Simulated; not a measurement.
Crystal: TiPt.

```
Pt Ti
1.0
     3.19200    0.00000    0.00000
     0.00000    3.19200    0.00000
     0.00000    0.00000    3.19200
Pt Ti
1 1
Direct
  0.00000 0.00000 0.00000
  0.50000 0.50000 0.50000
```

```yaml
Program: an electronic-structure code
Task: single point
Functional: PBE
Potentials_or_basis: built-in PAW
Cutoff: "420 eV (not typed: the program's choice for these potentials)"
k_mesh: 8 × 8 × 8
Occupations: fermi-dirac, width 0.05 eV
Spin: no spin polarisation
```

On this cell: pressure -1.9 GPa; largest force zero by symmetry; band gap on the k mesh none (metal or under the smearing width).

The same run follows on a disturbed copy (atoms moved at random, drawn with an rms of 0.05 Å):

```
CELL_PARAMETERS angstrom
3.19200 0.00000 0.00000
0.00000 3.19200 0.00000
0.00000 0.00000 3.19200
ATOMIC_POSITIONS crystal
Pt 0.99665 0.01319 0.99677
Ti 0.48754 0.51089 0.48628
```

Question: What does the disturbed cell give?

Answer: The energy (extrapolated to zero smearing) moves by +1.3 meV/atom; pressure -1.8 GPa; largest force 0.108 eV/Å; band gap on the k mesh none (metal or under the smearing width).

Forces in eV/Å, atoms in the order of the input:
```
Pt  -0.070 -0.018 -0.081
Ti   0.070  0.018  0.081
```

Time and hardware: of two timed runs behind this (PBE single point; inputs of 2 atoms), the shorter took 0.96 s of wall time and the longer 6 s, on 2 threads of Arm Neoverse V2. Launch command: `dft run input.yaml --threads 2 --pin off --max-ram 5120MiB --backend cpu --events-out ev --progress --plain --runs-dir out`. The hosts were shared, and the program was a development build.
